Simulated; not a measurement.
## InAs under strains and displacements

Computed with DFT PBEsol, scalar-relativistic, plane waves, PAW.

Cutoff 420 eV; k points 12×12×12 on the computed 2-atom cell (Γ-centred); Gaussian smearing, width 0.10 eV; no spin polarisation.

Reference cell:

```
CELL_PARAMETERS angstrom
0.00000 3.02400 3.02400
3.02400 0.00000 3.02400
3.02400 3.02400 0.00000
ATOMIC_POSITIONS crystal
In 0.00000 0.00000 0.00000
As 0.75000 0.75000 0.75000
```

Each variant moves atoms of this cell by the vectors given, if any (Å), and then applies a symmetric strain (tensor components, Cartesian axes). The reference cell isn't relaxed at this level. Energies are per atom at zero smearing, counted from the lowest variant. Pressure is positive in compression.

1. strain (xx yy zz yz xz xy, %) -2.59 -1.29 -2.99 0.26 -0.52 -0.19; moves: In1 (0.020, 0.015, -0.017); As2 (-0.020, -0.015, 0.017)
2. strain (xx yy zz yz xz xy, %) 1.41 1.41 1.41 0.00 0.00 0.00
3. strain (xx yy zz yz xz xy, %) -2.62 -2.62 -2.62 0.00 0.00 0.00
4. strain (xx yy zz yz xz xy, %) 2.47 2.47 2.47 0.00 0.00 0.00

```json
{"result": "A", "ΔE (meV/atom)": "49.2", "P (GPa)": "6.22", "largest force (eV/Å)": "0.60", "gap on mesh (eV)": "0"}
{"result": "B", "ΔE (meV/atom)": "49.8", "P (GPa)": "6.94", "largest force (eV/Å)": "0.00", "gap on mesh (eV)": "0.11"}
{"result": "C", "ΔE (meV/atom)": "0.0", "P (GPa)": "-1.20", "largest force (eV/Å)": "0.00", "gap on mesh (eV)": "0"}
{"result": "D", "ΔE (meV/atom)": "11.1", "P (GPa)": "-2.64", "largest force (eV/Å)": "0.00", "gap on mesh (eV)": "0"}
```

Task: Which variant gave which result?

Result: A is 1, B is 3, C is 2, D is 4. The pressure falls as the cell grows: from the smallest volume to the largest the variants are 3, 1, 2, 4.

Timing: 4 timed runs behind this (PBEsol single point; inputs of 2 atoms) took 12 s to 2.1 min of wall time each, on one thread (processor not recorded). Launch command: `dft run input.yaml --threads 1 --pin off --max-ram 1331MiB --backend cpu --events-out ev --progress --plain --runs-dir out`. The program was a development build.
